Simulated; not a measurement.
A first try at a convergence test of the plane-wave cutoff of GaSb, space group I-4m2, using the program's Python interface.

`ecut_gasb.py`:
```python
"""Cutoff test for GaSb."""

import dft as az

xtal = (
    az.Lattice.of((-2.753434, 2.753434, 1.590707), (2.753434, -2.753434, 1.590707), (2.753434, 2.753434, -1.590707))
    .atom("Ga", (0.25, 0.75, 0.5))
    .atom("Sb", (0.0, 0.0, 0.0))
)

calculation = (
    xtal.calculation()
    .occupations("fixed")
    .kpoints(6)  # sampling of the Brillouin zone
    .functional("lda")
    .stress()  # positive in compression
)

rows = []
for value in [250, 325, 400, 475]:
    summary = calculation.basis(value).run().report
    rows.append((value, summary["free_energy_ev"] / len(summary["lattice"]["sites"]), summary["n_iterations"], sum(summary["stress_gpa"][i][i] for i in range(3)) / 3, summary["n_pw"]))

print(" cutoff (eV)   F/atom (eV)    iterations       P (GPa)   plane waves")
for row in rows:
    print(f"{str(row[0]):>12s}  {row[1]:12.5f}  {row[2]:12d}  {row[3]:12.3f}  {row[4]:12d}")

# the last row is the reference
for row in rows[:-1]:
    shift = 1000 * (row[1] - rows[-1][1])
    print(f"{row[0]}: {shift:+.2f} meV/atom" + ("  (within 2 meV)" if abs(shift) < 2 else ""))
```

`python ecut_gasb.py` gives:
```text
DeckWarning: basis.ecutwfc = 250 eV is below the records' recommended 420 eV, and the density's cutoff is lower with it unless basis.ecutrho_ratio is high enough to keep the records' density cutoff: compare with a run at a higher cutoff
RunWarning: iter 1: σ=0 fill of 14 bands saw a band overlap (occupied 11.4279 eV > unoccupied 6.6463 eV) — on an unconverged iterate often a transient of an unconverged empty band; one that stands at the close is told there (band_overlap_at_count); if the run fails to converge, the spectrum is likely genuinely [...]
RunWarning: the bands overlap at the fill by count (14 filled at each k-point of a channel): the highest filled level, 11.426456 eV at k-index 3, stands 4.8201 eV over the lowest empty one, 6.606318 eV at k-index 25, so that a fill of the lowest levels lies lower and no gap is reported. A metal, or a carrier in a [...]
DeckWarning: basis.ecutwfc = 325 eV is below the records' recommended 420 eV, and the density's cutoff is lower with it unless basis.ecutrho_ratio is high enough to keep the records' density cutoff: compare with a run at a higher cutoff
DeckWarning: basis.ecutwfc = 400 eV is below the records' recommended 420 eV, and the density's cutoff is lower with it unless basis.ecutrho_ratio is high enough to keep the records' density cutoff: compare with a run at a higher cutoff
 cutoff (eV)   F/atom (eV)    iterations       P (GPa)   plane waves
         250   -5019.83669             7        -0.488           429
         325   -5020.96724             6        -0.885           641
         400   -5020.98946             7        -0.940           885
         475   -5020.99058             7        -0.942          1141
250: +1153.88 meV/atom
325: +23.34 meV/atom
400: +1.12 meV/atom  (within 2 meV)
```
(Warnings from the package without file and line, shortened, repeats left out.)

The script ran to its end, but the result can't be trusted. Why?

The fault: fixed occupations, though the bands overlap at this level of theory. The correction:

```diff
--- before
+++ after
@@ -12,3 +12,3 @@
     xtal.calculation()
-    .occupations("fixed")
+    .occupations("fermi_dirac", width=0.1)
     .kpoints(6)  # sampling of the Brillouin zone
```

After the fix:

`python ecut_gasb.py` gives:
```text
DeckWarning: basis.ecutwfc = 250 eV is below the records' recommended 420 eV, and the density's cutoff is lower with it unless basis.ecutrho_ratio is high enough to keep the records' density cutoff: compare with a run at a higher cutoff
DeckWarning: basis.ecutwfc = 325 eV is below the records' recommended 420 eV, and the density's cutoff is lower with it unless basis.ecutrho_ratio is high enough to keep the records' density cutoff: compare with a run at a higher cutoff
DeckWarning: basis.ecutwfc = 400 eV is below the records' recommended 420 eV, and the density's cutoff is lower with it unless basis.ecutrho_ratio is high enough to keep the records' density cutoff: compare with a run at a higher cutoff
 cutoff (eV)   F/atom (eV)    iterations       P (GPa)   plane waves
         250   -5020.19314             7        -3.600           429
         325   -5021.32271             6        -3.937           641
         400   -5021.34493             6        -3.991           885
         475   -5021.34605             6        -3.992          1141
250: +1152.91 meV/atom
325: +23.34 meV/atom
400: +1.12 meV/atom  (within 2 meV)
```
(Warnings from the package without file and line.)

What to keep in mind:
- For a metal this k-point mesh is coarse: on a finer one energies can move by several to tens of meV an atom and pressures by half a GPa or more, differences at one mesh by less.
- Pressure is positive in compression.
- The structure comes from a database of computed cells and needn't be a stable or known phase.
- Shifts are counted from the last row, which is itself no proven limit.
- Wall time of the script: 7.7 s on 1 thread of Arm Neoverse V2, on a shared host, peak memory 0.4 GiB.
